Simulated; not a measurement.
**YAu: further runs on the relaxed cell**

The task here is to estimate one member of a computed series from the others.

Method: DFT PBEsol, scalar-relativistic, plane waves, PAW.

1 further run of the same task is left out (set aside as unsound or not needed).

## The system as given

The structure is cubic, space group Pm-3m (No. 221). The conventional cell has a = 3.550 Å, b = 3.550 Å, c = 3.550 Å, α = 90.00°, β = 90.00°, γ = 90.00°. Around Y (site symmetry m-3m) lie 8 Au at 3.07 Å. Around Au (site symmetry m-3m) lie 8 Y at 3.07 Å.

Coordinates:

```xyz
2
Lattice="3.5497 0.0000 0.0000 0.0000 3.5497 0.0000 0.0000 0.0000 3.5497" Properties=species:S:1:pos:R:3 pbc="T T T"
Y     1.7748    1.7748    1.7748
Au    0.0000    0.0000    0.0000
```

It is the result of an earlier relaxation at this level (volume 22.36 Å³/atom; gap on the mesh: none (metal)).

Set-up of the first run:

The input, input.yaml:

```yaml
crystal:
  lattice:
    - [3.5496977742, 0.0, 0.0]
    - [0.0, 3.5496977742, 0.0]
    - [0.0, 0.0, 3.5496977742]
  atoms:
    - { symbol: "Y", position: [0.5, 0.5, 0.5] }
    - { symbol: Au, position: [0.0, 0.0, 0.0] }
basis:
  ecutwfc: 420
kpoints:
  mp_grid: { grid: [12, 12, 12] }
  band_path:
    path:
      - [[0.0, 0.0, 0.0], [0.0, 0.5, 0.0], [0.5, 0.5, 0.0], [0.0, 0.0, 0.0], [0.5, 0.5, 0.5], [0.0, 0.5, 0.0]]
      - [[0.5, 0.5, 0.5], [0.5, 0.5, 0.0]]
    npoints: 14
hamiltonian:
  xc: pbesol
scf:
  occupations: { method: gaussian, width: 0.1 }
  n_extra_bands: 6
output:
  forces: true
  stress: true
  eigenvalues: true
  populations: true
  dos: { projected: true, de: 0.02, nscf_kmesh: { grid: [18, 18, 18] } }
  bader: true
```

Command:

```console
> dft run input.yaml --threads 1 --pin off --max-ram 2560MiB --backend cpu --events-out ev --progress --plain --runs-dir out
```

Among the steps run: Static run: bands, density of states and charges; Volume × 0.97; Point at V/V0 = 1.03; Point at V/V0 = 0.94; Volume × 1.06.

One table of the session follows, with a row left open; its other results are not shown here.

It belongs to the step «Fit of the equation of state». 

```
volume (Å³/atom)  energy above the lowest point (meV/atom)  pressure (GPa)
          21.022                                      27.3            6.87
          21.693                                         ?               ?
          22.364                                       0.0           -0.01
          23.035                                       5.8           -2.70
          23.706                                      22.0           -4.98
```

**Question.** Estimate the row for volume (Å³/atom) = 21.693.

Worked estimate for «energy above the lowest point (meV/atom)». A straight line through the neighbours (21.022, 27.3) and (22.364, 0.0) gives 27.3 + (0.0 − 27.3) × (21.693 − 21.022) / (22.364 − 21.022) = 13.6; a parabola fitted to 3 rows on both sides gives 7.2.

The run gave: energy above the lowest point (meV/atom): 6.4; pressure (GPa): 3.15. In «energy above the lowest point (meV/atom)» the line misses by +7.2 and the parabola by +0.8.

Caveats from the session: The projections leave out shells that the potentials don't hold, such as empty d states.

Wall-clock times with 2 atoms in the input, where recorded: PBEsol single point (5 runs), 2.6 to 15 s each; PBEsol cell relaxation, 12 s. They ran on one thread of Arm Neoverse V2. Each time covers all that its run computed. The hosts were shared with other jobs. The program was a development build.
